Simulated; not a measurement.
## Ni3Pt (Pm-3m)

Theory: DFT PBE, scalar-relativistic, plane waves, PAW.

Settings: cutoff 420 eV, Γ-centred mesh 12×12×12 on the computed 4-atom cell, Gaussian smearing of 0.10 eV; collinear spin from starting moments 0.83 0.83 0.83 0.4 μB.

The structure is relaxed at this level of theory with its symmetry kept. Whether it is the stable form of this composition wasn't checked.

```xyz
4
Lattice="3.6562 0.0000 0.0000 0.0000 3.6562 0.0000 0.0000 0.0000 3.6562" Properties=species:S:1:pos:R:3 pbc="T T T"
Ni    1.8281    0.0000    1.8281
Ni    0.0000    1.8281    1.8281
Ni    1.8281    1.8281    0.0000
Pt    0.0000    0.0000    0.0000
```

* Space group: Pm-3m (No. 221)
* Volume per atom: 12.22 Å³
* Formation energy from the elements' standard states (uncorrected): -0.069 eV/atom
* Kohn–Sham band gap: none (metal)
* Density of states at the Fermi level: 7.35 states/eV per cell
* Löwdin character within 0.5 eV of the Fermi level: Ni 3d 78 %, Pt 5d 15 %
* Bulk modulus: 205 GPa
* Its pressure derivative: 4.7
* Bader charges (e): Ni (3 in the cell) 0.20, Pt (1 in the cell) -0.61
* Total moment: 2.52 μB per cell
* Site moments (μB; atoms counted from 1 over the whole cell): Ni (atom 1) 0.76, Ni (atom 2) 0.76, Ni (atom 3) 0.76, Pt (atom 4) 0.36

Spin-orbit coupling is left out, which matters for the bands of heavy elements.

Only this magnetic start was tried.

Cost: 11 of the runs behind this took 4.2 s to 2.5 min of wall time each (median 46 s), on 1 to 2 threads of AMD EPYC 7B13 (Zen 3), where recorded. Of these: PBE single point (7 runs), 36 to 64 s each on one thread; PBE cell relaxation, 54 s on 2 threads. Each time covers all that its run computed. Some hosts were shared with other jobs. The program was a development build.
